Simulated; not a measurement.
## Response of YSe to small distortions

```xyz
2
Lattice="0.0000 2.8784 2.8784 2.8784 0.0000 2.8784 2.8784 2.8784 0.0000" Properties=species:S:1:pos:R:3 pbc="T T T"
Y     2.8784    2.8784    2.8784
Se    0.0000    0.0000    0.0000
```

Atoms are numbered in the order listed.

Structure from Materials Project entry mp-2637 (possibly hypothetical), not relaxed further.

Spin polarisation is left out, and whether a magnetic state lies lower isn't shown here.

All numbers below come from DFT, PBE, all-electron LAPW, scalar-relativistic.

Sampling and basis: a Γ-centred 11×11×11 k mesh, Fermi–Dirac smearing of 0.03 eV, basis error target 0.5 meV/atom, no spin polarisation.

The unchanged cell is at 0.57 GPa, so energy changes include a term −P ΔV where the volume moves.

In a metal, stresses and small energies carry noise from the k mesh.

x, y and z are the Cartesian axes of the cell as listed; fractional coordinates follow a strain, and an engineering shear is twice the off-diagonal strain component.

With this change (z strained by -1 % at fixed volume), what becomes of the energy and stress?

Energy change +2 meV/atom; stress change (xx, yy, zz, yz, xz, xy) -0.79, -0.79, 1.72, 0.00, 0.00, 0.00 GPa, compression positive.

With this change (x and y strained by -3 %, z held), what becomes of the energy and stress?

Energy change +38 meV/atom; stress change (xx, yy, zz, yz, xz, xy) 8.07, 8.07, 1.44, 0.00, 0.00, 0.00 GPa, compression positive.

With atom 2 (Se) moved by (0.1155, 0.1155, 0.1155) Å: energy change +62 meV/atom; stress change (xx, yy, zz, yz, xz, xy) 1.35, 1.35, 1.35, -0.41, -0.41, -0.41 GPa, compression positive; change of the force on Se2 (-0.708, -0.708, -0.708) eV/Å.

What force constant does this one finite step give for Se2 along its displacement (all its periodic images move with it)?

k = −ΔF·u/|u|² = 6.13 eV/Å², so the force pulls the atom back.

Run times: 4 timed runs behind this (inputs of 2 atoms) took 11 to 22 s of wall time each, on one thread (processor not recorded). The program was a development build.
